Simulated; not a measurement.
Si2W: enthalpy under pressure, worked through

Level of theory: DFT r2SCAN, scalar-relativistic, plane waves, PAW. Settings: 500 eV cutoff, 18×18×18 k-mesh, Gaussian smearing of 0.10 eV, no spin polarisation.

Starting point, cell and atoms relaxed:

```yaml
crystal:
  lattice:
    - [-1.60565, 1.60565, 3.90231]
    - [1.60565, -1.60565, 3.90231]
    - [1.60565, 1.60565, -3.90231]
  atoms:
    - { symbol: Si, position: [0.33482, 0.33482, 0.00000] }
    - { symbol: Si, position: [0.66518, 0.66518, 0.00000] }
    - { symbol: W, position: [0.00000, 0.00000, 0.00000] }
```

Cell and atoms were relaxed at each target pressure within the start's symmetry (I4/mmm), at zero temperature; other phases can be more stable under pressure. H = E + PV with P the target; E is the free energy at the smearing used, whose derivative the pressure is, per atom and counted from zero pressure.

Spin–orbit coupling is left out, which can shift energies with elements as heavy as these.

```tsv
P (GPa)	V (Å³/atom)	E − E0 (meV)	H − H0 (meV)
0	13.414	0.0	0.0
1	13.357	0.2	83.5
4	13.194	2.7	332.1
12	12.804	21.9	980.9
25	12.277	82.0	1997.6
```

**Question.** Thermodynamics gives dH/dP = V along a relaxed path. Integrate V over P by the trapezoid rule and compare with the computed enthalpies.

**Answer.** With 1 eV/Å³ = 160.22 GPa, each step adds the mean volume times ΔP / 160.22:
| P (GPa) | ∫V dP (meV) | H − H0 (meV) | difference (meV) |
| --- | --- | --- | --- |
| 1 | 83.5 | 83.5 | 0.0 |
| 4 | 332.1 | 332.1 | 0.0 |
| 12 | 981.2 | 980.9 | 0.3 |
| 25 | 1998.7 | 1997.6 | 1.1 |

V(P) curves upward, so the trapezoid rule runs high; integrating a smooth curve through the same points puts that excess at about 1.1 meV at 25 GPa, against the 1.1 meV found.

**Question.** At 25 GPa, how much of the enthalpy change is stored energy and how much is the PV term?

**Answer.** E rises by 82 meV/atom and PV is 25 × 12.277 / 160.22 = 1916 meV/atom, so PV makes 96 % of ΔH. So between rival structures at high pressure a small difference in volume can outweigh the difference in energy: 1 % of this volume is worth 19.2 meV/atom at this pressure.

**Question.** What bulk modulus do the lowest pressures give?

**Answer.** From the pressures that the runs reached, -1.01 GPa (13.473 Å³) and 1.00 GPa (13.357 Å³), B = −ΔP/Δln V = 2.01 / 0.0086 = 232 GPa, a mean over that range.

Time and hardware: 6 of the runs behind this (inputs of 3 atoms) took 3 to 5.1 min of wall time each (median 3.5 min), on one thread of Arm Neoverse V1 or Arm Neoverse V2. Of these: r2SCAN cell relaxation, 5.1 min. Launch command: `dft run input.yaml --threads 1 --pin off --max-ram 2560MiB --backend cpu --events-out ev --progress --plain --runs-dir out`. The hosts were shared with other jobs. The program was a development build.
